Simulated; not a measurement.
A run of the program is set up as follows.

input.yaml

```yaml
crystal:
  lattice:
    - [0.0, 2.179, 2.179]
    - [2.179, 0.0, 2.179]
    - [2.179, 2.179, 0.0]
  atoms:
    - { symbol: Si, position: [0.0, 0.0, 0.0] }
    - { symbol: C, position: [0.75, 0.75, 0.75] }
hamiltonian:
  xc: pbe
  pseudopotentials: { kind: paw }
kpoints:
  mp_grid: { grid: [10, 10, 10] }
scf:
  occupations: { method: gaussian, width: 0.024 }
output:
  forces: true
  stress: true
  eigenvalues: true
```

Potentials or basis: built-in PAW.

The run is started by

```bash
$ dft run input.yaml --threads 2 --pin off --max-ram 5632MiB --backend cpu --events-out ev --progress --plain --runs-dir out
```

Problem. Estimate the band gap on the k mesh.

Solution. 1.36 eV, indirect (least direct gap 4.55 eV).

Problem. What does it give for the pressure?

Solution. 3.3 GPa.

**Measured values to compare with.**

From “Insight into the structural, elastic and electronic properties of a new orthorhombic 6O-SiC polytype”, 2020, pmc:7200658, for a bulk crystal of SiC: band gap 2.4 eV (indirect).

A measured gap of SiC is 2.4 eV (indirect; quoted in “Insight into the structural, elastic and electronic properties of a new orthorhombic 6O-SiC polytype”, 2020, pmc:7200658); the calculated 1.36 eV misses it by -1.04 eV. The value is that of PBE on a finite k mesh, which can miss the band edges, without temperature or zero-point motion. Semilocal functionals fall short of measured gaps as a rule.

Time and hardware: the PBE single point behind this (2 atoms in its input) needed 0.88 s of wall time on 2 threads of Intel Xeon at 2.7 GHz, with a peak memory of 0.29 GiB. The host was shared with other jobs. The program was a development build.
